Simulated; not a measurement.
**CsCdCl3: response to biaxial strain in the a-b plane**

An exercise on one series of results from a longer session: the logs are not shown, and one member is left open.

Program: an electronic-structure code. Level of theory: DFT r2SCAN, scalar-relativistic, plane waves, PAW. These are calculated values, not measurements.

3 further runs of the same task are left out: 3 set aside as unsound or not needed.

## The structure to begin with

It takes space group Pm-3m (No. 221, cubic). Conventional cell: a = 5.257 Å, b = 5.257 Å, c = 5.257 Å, α = 90.00°, β = 90.00°, γ = 90.00°. Cs (site symmetry m-3m) has 12 Cl at 3.72 Å in its first shell of neighbours. Cd (site symmetry m-3m) has 6 Cl at 2.63 Å in its first shell of neighbours. Cl (site symmetry 4/mmm) is surrounded by 2 Cd at 2.63 Å and 4 Cs at 3.72 Å.

Coordinates:

```
CELL_PARAMETERS angstrom
5.25730 0.00000 0.00000
0.00000 5.25730 0.00000
0.00000 0.00000 5.25730
ATOMIC_POSITIONS crystal
Cs 0.00000 0.00000 0.00000
Cd 0.50000 0.50000 0.50000
Cl 0.00000 0.50000 0.50000
Cl 0.50000 0.00000 0.50000
Cl 0.50000 0.50000 0.00000
```

It is the result of an earlier relaxation at this level (volume 29.06 Å³/atom; gap on the mesh: 2.48 eV).

The unstrained cell comes from an earlier run at this level (5 atoms, E(σ→0) -17213.6348 eV, gap 2.48 eV over the zone).

Set-up of the first run:

Contents of input.yaml:

```yaml
crystal:
  lattice:
    - [5.1521562692, 0.0, 0.0]
    - [0.0, 5.1521562692, 0.0]
    - [0.0, 0.0, 5.3203899433]
  atoms:
    - { symbol: Cs, position: [0.0, 0.0, 0.0] }
    - { symbol: Cd, position: [0.5, 0.5, 0.5] }
    - { symbol: Cl, position: [0.0, 0.5, 0.5] }
    - { symbol: Cl, position: [0.5, 0.0, 0.5] }
    - { symbol: Cl, position: [0.5, 0.5, 0.0] }
basis:
  ecutwfc: 500
kpoints:
  mp_grid: { grid: [6, 6, 6] }
hamiltonian:
  xc: r2scan
scf:
  occupations: { method: gaussian, width: 0.02 }
output:
  forces: true
  stress: true
  eigenvalues: true
  write_density: true
  write_potential: true
  elf: true
  volumetric_format: npy
relax:
  adjacent_minimum: "off"
  f_tol: 0.008
  max_steps: 40
  cell: { stress_tol: 0.015, fix: [a, b, gamma] }
```

Launch:

```bash
$ dft run input.yaml --threads 1 --pin off --max-ram 2560MiB --backend cpu --events-out ev --progress --plain --runs-dir out
```

Among the steps run: At -2.0 %; Band edges over the zone at -2.0 %; At +2.0 %; The gap over the whole zone at +2.0 %; At -4.0 %; Seeking the band edges at -4.0 %; At +4.0 %; Band edges over the zone at +4.0 %; The cell strained by -6.0 %; Band edges over the zone at -6.0 %; At +6.0 %; Band edges over the zone at +6.0 %.

One table of the session follows, with a row left open; its other results are not shown here.

It belongs to the step «Energy, stress and gap against strain». Lengths are those of the vectors of the cell that was run; stresses in GPa:

| strain (%) | ΔE (meV/atom) | a (Å) | b (Å) | c (Å) |
| --- | --- | --- | --- | --- |
| -6.0 | 59.3 | 4.942 | 4.942 | 5.509 |
| -4.0 | 24.2 | 5.047 | 5.047 | 5.417 |
| -2.0 | 5.6 | 5.152 | 5.152 | 5.334 |
| +0.0 | 0.0 | 5.257 | 5.257 | 5.257 |
| +2.0 | ? | ? | ? | ? |
| +4.0 | 17.5 | 5.468 | 5.468 | 5.130 |
| +6.0 | 36.7 | 5.573 | 5.573 | 5.075 |

Q: Estimate the row for strain (%) = +2.0 from the others.

Worked estimate for «ΔE (meV/atom)». A straight line through the neighbours (0.0, 0.0) and (4.0, 17.5) gives 0.0 + (17.5 − 0.0) × (2.0 − 0.0) / (4.0 − 0.0) = 8.8; a parabola fitted to 4 rows on both sides gives 4.6.

The run gave: ΔE (meV/atom): 4.7; a (Å): 5.362; b (Å): 5.362; c (Å): 5.190. In «ΔE (meV/atom)» the line misses by +4.1 and the parabola by -0.1.

ΔE is over the unstrained cell. Stress in GPa, positive in compression, on the Cartesian axes of the input.

Time and hardware: 15 timed runs behind this (inputs of 5 atoms) took 14 to 95 s of wall time each (median 48 s), on one thread of Arm Neoverse V1 or Intel Xeon Platinum 8259CL (Skylake/Cascade Lake). For example: r2SCAN single point, 14 s; r2SCAN cell relaxation (7 runs), 33 to 95 s each. The times give a sense of scale, and aren't a controlled comparison. The hosts were shared, and the program was a development build.
